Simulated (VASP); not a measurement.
# LiF: how does this run end? (optical response with local fields)

LiF, Fm-3m (no. 225), 2 atoms in the cell. PBE, dielectric function with local fields from the Dyson equation; PAW potentials F_GW, Li_GW (PBE set).

INCAR.step1:
```
SYSTEM = LiF
EDIFF = 1E-8
ENCUT = 490
ISMEAR = 0
KPAR = 4
LASPH = .True.
LCHARG = .False.
LWAVE = .True.
PREC = Accurate
SIGMA = 0.02
```

INCAR.step2, as INCAR.step1 but for:
```
- EDIFF = 1E-8
+ ALGO = Exact
+ EDIFF = 1E-7
+ ISTART = 1
+ LOPTICS = .True.
+ NBANDS = 36
+ NEDOS = 2000
+ NELM = 1
```

INCAR.step3:
```
SYSTEM = LiF
ALGO = CHI
CSHIFT = 0.3
ENCUT = 490
ENCUTGW = 100
ISMEAR = 0
ISTART = 1
LASPH = .True.
LCHARG = .False.
LRPA = .True.
LWAVE = .False.
NBANDS = 36
NCORE = 2
NOMEGA = 80
PREC = Accurate
SIGMA = 0.02
```

KPOINTS:
```
Automatic mesh
0
Gamma
  6 6 6
  0 0 0
```

POSCAR:
```
LiF
1.0
    0.0000000000      2.0140000000      2.0140000000
    2.0140000000      0.0000000000      2.0140000000
    2.0140000000      2.0140000000      0.0000000000
F Li
1 1
Direct
    0.5000000000      0.5000000000      0.5000000000
    0.0000000000      0.0000000000      0.0000000000
```

Commands (each step's output is kept before the next begins):
```
cat potpaw_PBE.64/F_GW/POTCAR potpaw_PBE.64/Li_GW/POTCAR > POTCAR
cp INCAR.step1 INCAR
mpirun -np 4 vasp_std > vasp.out
cp INCAR.step2 INCAR
mpirun -np 4 vasp_std > vasp.out
cp INCAR.step3 INCAR
mpirun -np 4 vasp_std > vasp.out
```

## Answer

VASP stops with «VASP internal routines have requested a change of the k-point set. Unfortunately, this is only possible if NPAR=number of nodes. Please remove the tag NPAR from the INCAR file and restart the calculation».

Cause: plane waves spread over cores in a response step. The response routines change the set of k points, which VASP can't do with NCORE above 1.

Changes that mend it:
```
(step 3)
- NCORE = 2
```
